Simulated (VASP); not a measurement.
TePd:

```
CELL_PARAMETERS angstrom
4.15210 0.00000 0.00000
-2.07605 3.59582 0.00000
0.00000 0.00000 5.67190
ATOMIC_POSITIONS crystal
Te 0.33333 0.66667 0.25000
Te 0.66667 0.33333 0.75000
Pd 0.00000 0.00000 0.00000
Pd 0.00000 0.00000 0.50000
```

```yaml
Program: VASP 6.6.1
Task: relaxation of cell and atoms
Functional: PBE
Potentials_or_basis: VASP PAW PBE potentials, release 64 (Te, Pd)
Cutoff: 300 eV
k_mesh: 6 × 6 × 4
Occupations: methfessel-paxton, width 0.1 eV
Spin: no spin polarisation
```

At the start: pressure 4.2 GPa; volume 21.17 Å³/atom.

Question: How do energy, volume and symmetry change on relaxing?

Answer: Over 6 steps the energy falls by 10.8 meV/atom and the volume is 22.02 Å³/atom (+4.0 %); space group P6_3/mmc (No. 194, to 0.05 Å).

The path:
```csv
step,energy change (eV),largest force (eV/Å),pressure (GPa),volume (Å³)
1,0.0000,0.0000,4.20,84.68
2,-0.0037,0.0000,-3.43,91.68
3,-0.0433,0.0000,-0.03,88.14
4,-0.0433,0.0000,0.07,88.07
5,-0.0433,0.0000,0.06,88.07
6,-0.0434,0.0000,0.06,88.06
```

Final structure:
```
Te Pd
1.0
     4.21146    0.00000    0.00000
    -2.10573    3.64723    0.00000
     0.00000    0.00000    5.73314
Te Pd
2 2
Direct
  0.33333 0.66667 0.25000
  0.66667 0.33333 0.75000
  0.00000 0.00000 0.00000
  0.00000 0.00000 0.50000
```

Caveat: the cutoff is under 1.25 times the usual one of these potentials, so pressure, stress and relaxed cells hold a basis-set (Pulay) error.

Run time: the PBE cell relaxation behind this (4 atoms in its input) needed 99 s (wall time) on one MPI rank of AMD EPYC 7571. Command: `mpirun -np 1 vasp_std > vasp.out`. The host was shared with other jobs, which can slow a run.
